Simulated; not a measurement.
**A sublattice moved along a line in LiPb**

These are results of an electronic-structure code, DFT PBEsol, scalar-relativistic, plane waves, PAW, not measurements. Settings: plane waves to 420 eV, k-mesh 12×12×12 (Γ-centred), Gaussian smearing 0.15 eV. Spin–orbit coupling is left out, which can shift energies with elements as heavy as these. No spin polarisation. Energies are free energies at this smearing, counted from the undisturbed cell; pressure is positive in compression.

Reference structure (as given, not relaxed at this level; it stands at -0.8 GPa, and it needn't be the usual structure):

```
Li Pb
1.0
     2.49350    1.43962    2.06267
    -2.49350    1.43962    2.06267
     0.00000   -2.87925    2.06267
Li Pb
1 1
Direct
  0.50000 0.50000 0.50000
  0.00000 0.00000 0.00000
```

Every Pb atom is moved by x along the Cartesian unit vector (0.577, 0.577, 0.577); the cell and all other atoms stay fixed. The cell is metallic on the mesh throughout.

```
  x (Å)  ΔE (meV/cell) force along x on the moved atoms (eV/Å) pressure (GPa)
-0.2000           30.5                                     0.30            -0.5
-0.1000            7.6                                     0.15            -0.7
 0.0000            0.0                                     0.00            -0.8
 0.0250            0.5                                    -0.04            -0.8
 0.0500            1.9                                    -0.08            -0.7
 0.0750            4.3                                    -0.11            -0.7
 0.1250           11.9                                    -0.19            -0.7
 0.1500              ?                                    -0.23               ?
 0.1750              ?                                        ?            -0.6
```

By symmetry 0.2000 repeats -0.2000, -0.1500 repeats 0.1500, 0.1000 repeats -0.1000, -0.0500 repeats 0.0500 in energy, with the opposite slope along the path.

Give the withheld values.

ΔE (meV/cell) at x (Å) = 0.1500: 17.2; pressure (GPa) at x (Å) = 0.1500: -0.6; ΔE (meV/cell) at x (Å) = 0.1750: 23.4; force along x on the moved atoms (eV/Å) at x (Å) = 0.1750: -0.27.

Run times: 9 of the runs behind this (PBEsol single point; inputs of 2 atoms) needed 6.1 to 65 s of wall time each (median 46 s), on one thread of Arm Neoverse V1. Launch command: `dft run input.yaml --threads 1 --pin off --max-ram 2560MiB --backend cpu --events-out ev --progress --plain --runs-dir out`. The hosts were shared with other jobs. The program was a development build.
